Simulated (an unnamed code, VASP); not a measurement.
**Two plane-wave programs on BN**

Contents of INCAR:

```
  PREC = Accurate
  ENCUT = 600
  EDIFF = 1E-7
  ISMEAR = 0
  SIGMA = 0.1
  LREAL = F
  LASPH = T
  NELM = 100
  ALGO = Normal
  ISIF = 3
  LWAVE = F
  LCHARG = F
  GGA = PE
  IBRION = 2
  NSW = 80
  EDIFFG = -0.05
```

Contents of KPOINTS:

```
Automatic mesh
0
Gamma
  8 8 8
```

POSCAR

```
BN
1.0
    0.0000000000      2.1707940970      2.1707940970
    2.1707940970      0.0000000000      2.1707940970
    2.1707940970      2.1707940970      0.0000000000
B N
1 1
Direct
    0.0000000000      0.0000000000      0.0000000000
    0.2500000000      0.2500000000      0.2500000000
```

Input for the unnamed code:

```yaml
crystal:
  lattice:
    - [0.0, 2.170794097, 2.170794097]
    - [2.170794097, 0.0, 2.170794097]
    - [2.170794097, 2.170794097, 0.0]
  atoms:
    - { symbol: B, position: [0.0, 0.0, 0.0] }
    - { symbol: "N", position: [0.25, 0.25, 0.25] }
basis:
  ecutwfc: 420
kpoints:
  mp_grid: { grid: [8, 8, 8] }
hamiltonian:
  xc: pbe
scf:
  occupations: { method: gaussian, width: 0.1 }
output:
  forces: true
  stress: true
  eigenvalues: true
relax:
  adjacent_minimum: "off"
  f_tol: 0.05
  max_steps: 60
  cell: { stress_tol: 0.5 }
```

Alike in both runs: task relaxation of cell and atoms; functional PBE; k mesh 8 × 8 × 8; occupations gaussian, width 0.1 eV; no spin polarisation.

|  | VASP | unnamed code |
| --- | --- | --- |
| version | VASP 6.6.1 | unnamed code |
| potentials or method | VASP PAW PBE potentials, release 64 (B, N) | scalar-relativistic, plane waves, PAW |
| plane-wave cutoff (eV) | 600 | 420 |
| valence electrons in the cell | 8 | 8 |

```csv
,VASP,unnamed code,unnamed code less VASP
"gap on the k mesh at the Fermi level, each at its own relaxed structure (eV)",4.45,4.46,+0.015
relaxed volume (Å³/atom),5.96,5.95,-0.006
relaxed cell length with the largest relative difference (Å),2.564,2.563,-0.0009
energy change over the relaxation (meV/atom),-1471,-1465,+5.6
```

Caveats: the volume moved by over 15 % (VASP). A k mesh can miss the band edges.

Time and hardware:

|  | unnamed code | VASP |
| --- | --- | --- |
| wall time | 6.2 s | not given |
| run on | 1 thread | 1 core |
| processor | Intel Xeon Platinum 8375C (Ice Lake) | Intel Xeon 6975P-C (Granite Rapids) |
| launch command | `dft run input.yaml --threads 1 --pin off --max-ram 2560MiB --backend cpu --events-out ev --progress --plain --runs-dir out` | `mpirun -np 1 vasp_std > vasp.out` |

Each time is that of a single run on a host shared with other jobs, which can slow it. The unnamed code's time covers its whole relaxation, of 8 steps. The unnamed code was a development build. These times show the scale of the cost.
